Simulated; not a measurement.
# NbSb2 (C2/m): a single-point run

The task is a single-point run on NbSb2 (C2/m). The structure is shown as the input types it.

Program: an electronic-structure code. Level of theory: DFT r2SCAN, scalar-relativistic, plane waves, PAW. These are calculated values, not measurements.

1 further run of the same task is left out (it didn't finish). Runs told in other sessions of the task aren't counted.

## (1) The system as given

It takes space group C2/m (No. 12, monoclinic). Conventional cell: a = 10.282 Å, b = 3.679 Å, c = 8.401 Å, α = 90.00°, β = 120.11°, γ = 90.00°. Nb (site symmetry m) has 8 Sb at 2.85 to 3.00 Å and 1 Nb at 3.16 Å in its first shell of neighbours. Sb (site symmetry m) is surrounded by 5 Nb at 2.93 to 3.00 Å and 3 Sb at 3.29 to 3.32 Å. Sb (site symmetry m) has 3 Sb at 2.81 to 3.05 Å and 3 Nb at 2.85 to 2.91 Å in its first shell of neighbours.

As a file:

```
Nb Sb
1.0
     5.14088   -1.83971   -0.00989
     5.14088    1.83971   -0.00989
    -4.20114    0.00000    7.27522
Nb Sb
2 4
Cartesian
  0.7601 0.0000 1.3843
  5.3206 0.0000 5.8712
  3.7006 0.0000 0.7873
  2.3800 0.0000 6.4681
  6.7998 0.0000 3.3612
  -0.7192 0.0000 3.8943
```

## (2) The calculation

Input file input.yaml:

```yaml
crystal:
  lattice:
    - [5.1408821892, -1.8397070673, -0.0098909863]
    - [5.1408821892, 1.8397070673, -0.0098909863]
    - [-4.2011386931, 0.0, 7.2752246604]
  atoms:
    - { symbol: Nb, position: [0.1518359372, 0.1518359372, 0.1906824499] }
    - { symbol: Nb, position: [0.8481640628, 0.8481640628, 0.8093175501] }
    - { symbol: Sb, position: [0.4045853435, 0.4045853435, 0.1093211317] }
    - { symbol: Sb, position: [0.5954146565, 0.5954146565, 0.8906788683] }
    - { symbol: Sb, position: [0.8510685245, 0.8510685245, 0.4643172775] }
    - { symbol: Sb, position: [0.1489314755, 0.1489314755, 0.5356827225] }
basis:
  ecutwfc: 500
  ecutrho_ratio: 4
kpoints:
  mp_grid: { grid: [8, 8, 4] }
hamiltonian:
  xc: r2scan
scf:
  occupations: { method: gaussian, width: 0.05 }
  max_iter: 100
output:
  forces: true
  stress: true
magnetization:
  spin_polarized: true
  initial_magnetization: 1
```

Run with:

```
dft run input.yaml --threads 4 --pin off --max-ram 7168MiB --backend cpu --events-out ev --progress --plain --runs-dir out
```

Q: Will this input give a usable result? If not, why, and what should change?

The run converged and reported no error, with warnings (seeded moment not kept, stability check not made). Its log warns: «the starting moments were not kept: the SCF closed with an absolute magnetisation of 9.3e-6 μB, where they sum to 1 μB in size (6 sites) ...»

In the input, magnetization.spin_polarized is true; magnetization.initial_magnetization is 1. A typed moment is only a start; here the run ends at the energy of the run without it (within 1 meV an atom), so the result stands.

No remedy is needed.

Cost: of two timed runs behind this (inputs of 6 atoms), the shorter took 38 s of wall time and the longer 46 s, on 4 threads of Intel Xeon 6975P-C (Granite Rapids). Of these: r2SCAN single point, 46 s. The hosts were shared, so the times are rough. The program was a development build.
